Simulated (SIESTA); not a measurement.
## In2Au under changes of volume

One of the cells (23.365 Å³/atom); the others are scaled copies at fixed shape and fractional positions:

```
Au In
1.0
     0.00000    3.27253    3.27253
     3.27253    0.00000    3.27253
     3.27253    3.27253    0.00000
Au In
1 2
Direct
  0.00000 0.00000 0.00000
  0.75000 0.75000 0.75000
  0.25000 0.25000 0.25000
```

| Quantity | Value |
| --- | --- |
| Program | SIESTA 5.4.2 |
| Functional | PBEsol |
| Potentials or basis | PseudoDojo 0.4 standard (PBEsol files) |
| Basis | DZP (energy shift 0.003 Ry; two zetas on semicore shells) |
| Grid cutoff | 800 Ry |
| Energy shift | 0.003 Ry |
| k mesh | 7 × 7 × 7 |
| Occupations | fermi-dirac, width 0.05 eV |
| Spin | no spin polarisation |

| volume (Å³/atom) | energy over the lowest point (meV/atom) | pressure (GPa) |
| --- | --- | --- |
| 21.532 | ? | ? |
| 21.990 | 29.70 | 5.9 |
| 22.448 | 15.69 | 4.1 |
| 23.365 | 1.90 | 1.2 |
| 23.823 | 0.00 | 0.0 |
| 24.281 | 1.35 | -1.1 |

Question: What does the run at 21.532 Å³/atom give?

Answer: Energy over the lowest point 49.55 meV/atom; pressure 8.1 GPa.

Worked out: A Birch-Murnaghan fit of order 3 (a polynomial in V^(-2/3)) to the other rows has its minimum at 23.84 Å³/atom with B0 = V·E''(V) = 49 GPa (rough, since the energies scatter). It gives 49.44 meV/atom at 21.532 Å³/atom, against the run's 49.55, and -dE/dV = 8.1 GPa, against 8.1.

Energies are extrapolated to zero smearing.

Caveats: short orbitals over semicore shells can move pressures by several GPa; the basis of atomic orbitals isn't converged, which shifts pressures, moduli and gaps.

Cost: 6 timed runs behind this (PBEsol single point; inputs of 3 atoms) took 2.2 to 2.8 min of wall time each (median 2.5 min), on one thread of Arm Neoverse V1. Launch command of the longest: `siesta In2Au.fdf > In2Au.out 2>&1`. The hosts were shared with other jobs, which can slow a run.
